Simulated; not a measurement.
Level of theory: DFT PBE, scalar-relativistic, plane waves, PAW.

Cutoff 420 eV; k points 14×14×12 on the computed 3-atom cell (Γ-centred); Gaussian smearing, width 0.10 eV; no spin polarisation.

```xyz
3
Lattice="3.1200 -0.0788 0.0790 -1.6282 2.8202 0.0000 0.0831 0.0479 3.0341" Properties=species:S:1:pos:R:3 pbc="T T T"
Nb    0.0154   -0.0266    0.0000
B    -0.0001    1.8978    1.5653
B     1.5596    0.9182    1.5478
```

Is this geometry at equilibrium? Which atom feels the largest force?

It isn't. Atom 2 (B) feels (-0.32, -0.51, -0.22) eV/Å, 0.639 eV/Å in size, and symmetry-related atoms feel the same size.

Give all forces and the stress.

| atom | Fx | Fy | Fz |
| --- | --- | --- | --- |
| Nb1 | -0.277 | 0.480 | 0.000 |
| B2 | -0.323 | -0.507 | -0.218 |
| B3 | 0.600 | 0.026 | 0.218 |
Stress (GPa, compression positive):
```
 15.18  13.24 -17.14
 13.24  -0.11  -9.90
-17.14  -9.90  46.12
```

Run time: the PBE single point behind this (3 atoms in its input) took 33 s of wall time on one thread (processor not recorded). The program was a development build.
